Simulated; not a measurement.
NaF (Villiaumite): the effect of functional

NaF (Villiaumite):

```
CELL_PARAMETERS angstrom
0.00000 2.33536 2.33536
2.33536 0.00000 2.33536
2.33536 2.33536 0.00000
ATOMIC_POSITIONS crystal
Na 0.00000 0.00000 0.00000
F 0.50000 0.50000 0.50000
```

The cell isn't the ideal one: volume scaled by 1.02.

Alike in all runs:

```yaml
Program: an electronic-structure code
Task: single point
Potentials_or_basis: all-electron LAPW, scalar-relativistic
Basis_error_allowed: 0.001 eV/atom
k_mesh: 10 × 10 × 10
Occupations: fermi-dirac, width 0.05 eV
Spin: no spin polarisation
```

```csv
functional,cutoff,gap on the mesh (eV),pressure (GPa)
LDA,258 eV (chosen from the basis error),5.84,-5.2
PBEsol,259 eV (chosen from the basis error),6.05,-1.2
r2SCAN,258 eV (chosen from the basis error),?,?
```

What does the run with functional r2SCAN give?

gap on the mesh 7.00 eV; pressure -2.4 GPa.

A k mesh can miss the band edges.

Cost: 3 timed runs behind this (inputs of 2 atoms) took 4.4 to 5.7 s of wall time each, on one thread of Intel Xeon Platinum 8259CL (Skylake/Cascade Lake). The hosts were shared with other jobs. The program was a development build.
